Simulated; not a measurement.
Runs of the program on GeSe. It takes space group Fm-3m (No. 225, cubic). The conventional cell has a = 5.617 Å, b = 5.617 Å, c = 5.617 Å, α = 90.00°, β = 90.00°, γ = 90.00°. Around Se (site symmetry m-3m) lie 6 Ge at 2.81 Å. Ge (site symmetry m-3m) is surrounded by 6 Se at 2.81 Å. Measurements of this composition are mostly on another form, of space group No. 62.

```csv
task,level,potentials or basis,spin,cell,k mesh,cutoff (eV),smearing,moments locked,scf mixing algorithm,scf mixing beta,crystal symmetry,basis error allowed,other keys,gap on the mesh (eV),pressure (GPa),moment (μB)
single point,PBE,"all-electron LAPW, scalar-relativistic",off,as given,5 × 5 × 5,194,fermi-dirac 0.03 eV,-,-,-,-,0.002 eV/atom,-,-,1.4,-
single point,r2SCAN+D3(BJ),"all-electron LAPW, inner shells corrected to Dirac's equation","collinear, ferromagnetic start, moments held on the sites",as given,8 × 8 × 8,194,tetrahedron,"each atom's moment, at its start value",-,-,-,0.002 eV/atom,-,none,-,0.00
projected density of states,PBE+D4,"all-electron LAPW, scalar-relativistic","collinear, ferromagnetic start",volume scaled by 1.25,8 × 8 × 8,156,gaussian 0.05 eV,-,-,-,-,0.002 eV/atom,-,0.46,(a),0.00
relaxation of the atoms,PBE-PBEsol,all-electron PAW datasets made for the crystal,off,atoms relaxed from: atoms moved at random,6 × 6 × 6,-,methfessel-paxton 0.15 eV,-,broyden,0.05,detect False,-,scf.mixing.algorithm = broyden; scf.mixing.beta = 0.05; …,0.35,3.6,-
```

**Question.** Fill in the values left out.

**Answer.** (a) -9.5.

Caveats: the starting moments weren't kept (some runs); the SCF stop doesn't bound the stress (some runs); each atom's moment is held at its typed value, so this isn't a free magnetic state (some runs); pairwise dispersion overbinds metals, which lowers pressure and volume (some runs); with tetrahedron occupations forces and stress needn't match the slope of the energy (some runs); the dispersion damping was fitted for another functional or another form of the correction (some runs).

A k mesh can miss the band edges, and the runs leave out spin-orbit coupling on Ge, Se.

A gap of «none» marks a metal or a gap under the smearing width.

The runs don't all hold the same shells in valence.

Timing: 4 timed runs behind this (inputs of 2 atoms) took 2.7 s to 2.3 min of wall time each, on one thread of Arm Neoverse V1. Among them: PBE single point, 2.7 s; r2SCAN+D3(BJ) single point, 44 s; PBE-PBEsol relaxation, 2.3 min. Launch command: `dft run input.yaml --threads 1 --pin off --max-ram 2560MiB --backend cpu --events-out ev --progress --plain --runs-dir out`. Each time covers all that its run computed. The hosts were shared, so the times are rough. The program was a development build.
